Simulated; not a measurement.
## HfPbO3 under changes of volume

One of the cells (14.351 Å³/atom); the others are scaled copies at fixed shape and fractional positions:

```
CELL_PARAMETERS angstrom
4.15548 0.00000 0.00000
0.00000 4.15548 0.00000
0.00000 0.00000 4.15548
ATOMIC_POSITIONS crystal
Pb 0.00000 0.00000 0.00000
Hf 0.50000 0.50000 0.50000
O 0.50000 0.50000 0.00000
O 0.50000 0.00000 0.50000
O 0.00000 0.50000 0.50000
```

The cell comes from a database or a generator and needn't be the stable form of this composition.

* Program: an electronic-structure code
* Functional: PBEsol
* Potentials or basis: all-electron LAPW, scalar-relativistic
* Cutoff: 429 eV (chosen from the basis error)
* Basis error allowed: 0.001 eV/atom
* k mesh: 7 × 7 × 7
* Occupations: fermi-dirac, width 0.05 eV
* Spin: no spin polarisation

```csv
volume (Å³/atom),energy over the lowest point (meV/atom),pressure (GPa),gap on the mesh (eV)
13.490,?,?,?
13.777,1.36,2.6,2.76
14.064,0.00,-1.1,2.69
14.351,4.93,-4.4,2.62
14.638,15.48,-7.3,2.55
14.925,31.07,-10.0,2.48
15.212,51.16,-12.4,2.41
```

Question: What does the run at 13.490 Å³/atom give?

Answer: Energy over the lowest point 9.73 meV/atom; pressure 6.8 GPa; gap on the mesh 2.80 eV.

Worked out: A Birch-Murnaghan fit of order 3 (a polynomial in V^(-2/3)) to the other rows has its minimum at 13.98 Å³/atom with B0 = V·E''(V) = 177 GPa and B' = 4.4. It gives 9.75 meV/atom at 13.490 Å³/atom, against the run's 9.73, and -dE/dV = 6.8 GPa, against 6.8. A straight line through the other rows of the gap, of slope -3.53 eV per unit of ln V, extrapolates to 2.84 eV, against the run's 2.80.

Energies are extrapolated to zero smearing.

Caveats: spin-orbit coupling is left out, which as a rule narrows the gap of such compounds by several tenths of an eV; an odd mesh through Γ misses points on the zone boundary, where band edges often lie.

Run times: 7 timed runs behind this (PBEsol single point; inputs of 5 atoms) needed 14 s of wall time each, on 4 threads of Arm Neoverse V2. Launch command: `dft run input.yaml --threads 4 --pin off --max-ram 12288MiB --backend cpu --events-out ev --progress --plain --runs-dir out`. The hosts were shared with other jobs. The program was a development build.
